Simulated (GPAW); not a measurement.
Input of a GPAW 26.7.0 run:

The input run.py:

```python
from ase import Atoms
from ase.dft.bandgap import bandgap
from ase.io import write
from ase.units import GPa
from gpaw import GPAW, PW, setup_paths

setup_paths.insert(0, '.')

atoms = Atoms(['Pb', 'Fe', 'O', 'O', 'O'],
              cell=[[3.947544, 0.0, 0.0],
                    [0.0, 3.947544, 0.0],
                    [0.0, 0.0, 3.947544]],
              scaled_positions=[[0.0, 0.0, 0.0],
                                [0.5, 0.5, 0.5],
                                [0.0, 0.5, 0.5],
                                [0.5, 0.0, 0.5],
                                [0.5, 0.5, 0.0]],
              pbc=True)
atoms.set_initial_magnetic_moments([0.0, 3.0, 0.0, 0.0, 0.0])

calc = GPAW(mode=PW(800),
            xc='PBEsol',
            kpts={'size': (6, 6, 6), 'gamma': True},
            occupations={'name': 'fermi-dirac', 'width': 0.05},
            setups={'Fe': ':d,4.0'},
            nbands=36,
            convergence={'density': 1e-05, 'energy': 1e-05},
            maxiter=150,
            txt='gpaw.txt')
atoms.calc = calc
energy = atoms.get_potential_energy()
forces = atoms.get_forces()
stress = atoms.get_stress()
calc.write('gs.gpw')
write('result.traj', atoms)
print(f'Energy: {energy:.6f} eV')
print('Forces (eV/A):')
print(forces.round(4))
print('Stress (GPa):', (stress / GPa).round(3))
print('Moments:', calc.get_magnetic_moments().round(3))
print('Fermi level:', round(calc.get_fermi_level(), 4), 'eV')
print(f'Gap: {bandgap(calc)[0]:.4f} eV, direct: {bandgap(calc, direct=True)[0]:.4f} eV')

path = atoms.cell.bandpath('GXMGRX,MR', npoints=100, eps=1e-4)
bs_calc = calc.fixed_density(kpts=path, symmetry='off', nbands=53,
                             convergence={'bands': 'CBM+6.0', 'eigenstates': 1e-6}, txt='bands.txt')
bs = bs_calc.band_structure()
bs.write('bs.json')
print(f'Gap on the path: {bandgap(bs_calc)[0]:.4f} eV')
```

Potentials or basis: PAW data sets generated in the run's folder for this functional, pw.

Command:

```sh
$ gpaw-setup -f PBEsol Fe O Pb
$ OMP_NUM_THREADS=1 python run.py
```

Q: Predict the site moments.

A: Pb +0.00; Fe +3.88; O +0.07 μB.

Q: Predict the pressure.

A: -6.7 GPa.

Q: Predict the net moment.

A: 4.27 μB per cell.

Levels at the corners of the path, in eV from the Fermi level:
Spin up:
| point | band 18 | band 19 | band 20 | band 21 | band 22 | band 23 | band 24 | band 25 | band 26 |
| --- | --- | --- | --- | --- | --- | --- | --- | --- | --- |
| Γ | -1.30 | -1.30 | -1.30 | -1.07 | -1.07 | -1.07 | 7.73 | 7.73 | 7.73 |
| X | -1.62 | -1.53 | -1.00 | -0.92 | -0.92 | 0.13 | 3.13 | 6.53 | 6.53 |
| M | -2.84 | -1.15 | -1.15 | -0.18 | -0.16 | 1.45 | 5.27 | 5.27 | 5.27 |
| Γ | -1.30 | -1.30 | -1.30 | -1.07 | -1.07 | -1.07 | 7.73 | 7.73 | 7.73 |
| R | -3.26 | -0.23 | -0.23 | -0.23 | 1.46 | 1.46 | 6.84 | 6.84 | 6.84 |
| X | -1.62 | -1.53 | -1.00 | -0.92 | -0.92 | 0.13 | 3.13 | 6.53 | 6.53 |
| M | -2.84 | -1.15 | -1.15 | -0.18 | -0.16 | 1.45 | 5.27 | 5.27 | 5.27 |
| R | -3.26 | -0.23 | -0.23 | -0.23 | 1.46 | 1.46 | 6.84 | 6.84 | 6.84 |
Spin down:
| point | band 16 | band 17 | band 18 | band 19 | band 20 | band 21 |
| --- | --- | --- | --- | --- | --- | --- |
| Γ | -0.96 | -0.96 | -0.96 | 1.29 | 1.29 | 1.29 |
| X | -0.73 | -0.73 | 0.36 | 1.30 | 1.90 | 2.51 |
| M | -2.13 | -1.03 | 0.09 | 2.52 | 2.54 | 2.54 |
| Γ | -0.96 | -0.96 | -0.96 | 1.29 | 1.29 | 1.29 |
| R | 0.04 | 0.04 | 0.04 | 2.62 | 2.62 | 2.62 |
| X | -0.73 | -0.73 | 0.36 | 1.30 | 1.90 | 2.51 |
| M | -2.13 | -1.03 | 0.09 | 2.52 | 2.54 | 2.54 |
| R | 0.04 | 0.04 | 0.04 | 2.62 | 2.62 | 2.62 |

Caveat: spin-orbit coupling is left out, which moves the levels of the heavy elements; a cell with one magnetic atom can't hold antiferromagnetic order, which such compounds often take. The state reached can hang on the start; a lower one may exist.

Timing: the PBEsol+U band structure behind this (5 atoms in its input) took 7.6 min of wall time on one thread of Arm Neoverse V1. The host was shared with other jobs, which can slow a run.
